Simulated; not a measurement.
Single points with PBE, PAW, spin-restricted, at the geometries given.

Task: Rank them by formation energy per atom at these unrelaxed geometries, against the elements' usual phases, most negative first.
A.
PaCl4 (420 eV, 6×6×6 mesh on the cell that ran, as a rule the primitive one, fermi-dirac 0.1 eV)
Space group I4_1/amd:1 (No. 141). a = 8.509 Å, b = 8.509 Å, c = 7.673 Å, α = 90.00°, β = 90.00°, γ = 90.00°
| atom | site | symmetry | x | y | z |
| --- | --- | --- | --- | --- | --- |
| Cl | 16h | .m. | 0.5000 | 0.8070 | 0.4290 |
| Pa | 4a | -4m2 | 0.5000 | 0.5000 | 0.5000 |
B.
ZnGeP2 (420 eV, 5×5×5 mesh on the cell that ran, as a rule the primitive one, fermi-dirac 0.1 eV)
Space group I-42d (No. 122). a = 5.443 Å, b = 5.443 Å, c = 10.704 Å, α = 90.00°, β = 90.00°, γ = 90.00°
```csv
atom,site,symmetry,x,y,z
P,8d,.2.,0.7640,0.7500,0.6250
Ge,4b,-4..,0.5000,0.5000,0.0000
Zn,4a,-4..,0.0000,0.0000,0.0000
```
C.
NbRh3 (420 eV, 9×9×9 mesh on the cell that ran, as a rule the primitive one, fermi-dirac 0.1 eV)
```cif
data_structure
_symmetry_space_group_name_H-M 'Pm-3m'
_symmetry_Int_Tables_number 221
_cell_length_a 3.8690
_cell_length_b 3.8690
_cell_length_c 3.8690
_cell_angle_alpha 90.000
_cell_angle_beta 90.000
_cell_angle_gamma 90.000
_cell_volume 57.92
loop_
_atom_site_label
_atom_site_type_symbol
_atom_site_symmetry_multiplicity
_atom_site_Wyckoff_symbol
_atom_site_fract_x
_atom_site_fract_y
_atom_site_fract_z
_atom_site_occupancy
Nb1 Nb 1 a 0.00000 0.00000 0.00000 1
Rh1 Rh 3 c 0.00000 0.50000 0.50000 1
```

Result: A (-1.88 eV), C (-0.53 eV), B (-0.22 eV).

Origins: ZnGeP2, a known structure type with other elements, at an estimated volume; PaCl4, a known structure type with other elements, at an estimated volume; NbRh3, a database entry at a rescaled volume. Caveats for one or more cells: many states at the Fermi level without spin polarisation, so a magnetic state may lie lower; the Fermi level lies in a narrow band between gaps, which spin or distortion may split.

Run times: 3 timed runs behind this (inputs of 4 to 10 atoms) took 22 s to 3.3 min of wall time each, on one thread (processor not recorded). The program was a development build.
